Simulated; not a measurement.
Crystal: SiOs.

```
Os Si
1.0
     2.93779    0.00000    0.00000
     0.00000    2.93779    0.00000
     0.00000    0.00000    2.93779
Os Si
1 1
Direct
  0.00000 0.00000 0.00000
  0.50000 0.50000 0.50000
```

The cell comes from a database or a generator and needn't be the stable form of this composition.

Base run:

| Item | Value |
| --- | --- |
| Program | unnamed code |
| Functional | PBEsol |
| Potentials or basis | all-electron LAPW, scalar-relativistic |
| Cutoff | 253 eV (chosen from the basis error) |
| Basis error allowed | 0.001 eV/atom |
| k mesh | 9 × 9 × 9 |
| Occupations | gaussian, width 0.1 eV |
| Spin | no spin polarisation |

Its results: band gap on the k mesh none (metal or under the smearing width); pressure -1.0 GPa.

The run is repeated on the same cell with these changes: functional from PBEsol to PBE. What comes out?

Band gap on the k mesh none (metal or under the smearing width); pressure 6.4 GPa.

PBE binds less tightly than PBEsol, so the same cell stands under more pressure.

Wall times with 2 atoms in the input: PBEsol single point, 8.8 s; PBE single point, 8.9 s. They ran on one thread of Arm Neoverse V1. Each time covers all that its run computed. The hosts were shared, so the times are rough. The program was a development build.
